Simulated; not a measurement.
# Tetragonal deformation path in Si

Level of theory: DFT PBE+D3(BJ), scalar-relativistic, plane waves, PAW. Cutoff 420 eV, Γ-centred 26×26×26 k-points, Gaussian smearing of 0.15 eV. No spin polarisation. Energies are free energies at this smearing, counted from the undisturbed cell; pressure is positive in compression.

Reference structure (as given, not relaxed at this level; it stands at -1.7 GPa; this form isn't the usual structure):

```
CELL_PARAMETERS angstrom
-1.62691 1.62691 1.32033
1.62691 -1.62691 1.32033
1.62691 1.62691 -1.32033
ATOMIC_POSITIONS crystal
Si 0.00000 0.00000 0.00000
```

At fixed volume and fractional coordinates, lengths along (0.000, 0.000, 1.000) are scaled against those across it; ρ is that ratio over its starting value. The cell is metallic on the mesh throughout. At ρ = 1.232 the cell becomes cubic (Im-3m), and there the slope of the energy vanishes by symmetry.

Question: Over the sampled range (0.800 to 1.300), is the undisturbed cell the lowest point?

Answer: Yes, every other sampled point lies higher.

The scan:

| ρ | ΔE (meV/atom) |
| --- | --- |
| 0.800 | 158.3 |
| 0.850 | 65.9 |
| 0.920 | 10.9 |
| 0.960 | 1.1 |
| 1.000 | 0.0 |
| 1.050 | 6.0 |
| 1.100 | 16.8 |
| 1.200 | 39.9 |
| 1.300 | 37.5 |

Run times: 9 of the runs behind this (PBE+D3(BJ) single point) needed 12 to 13 s of wall time each (median 12 s), on one thread (processor not recorded). The program was a development build.
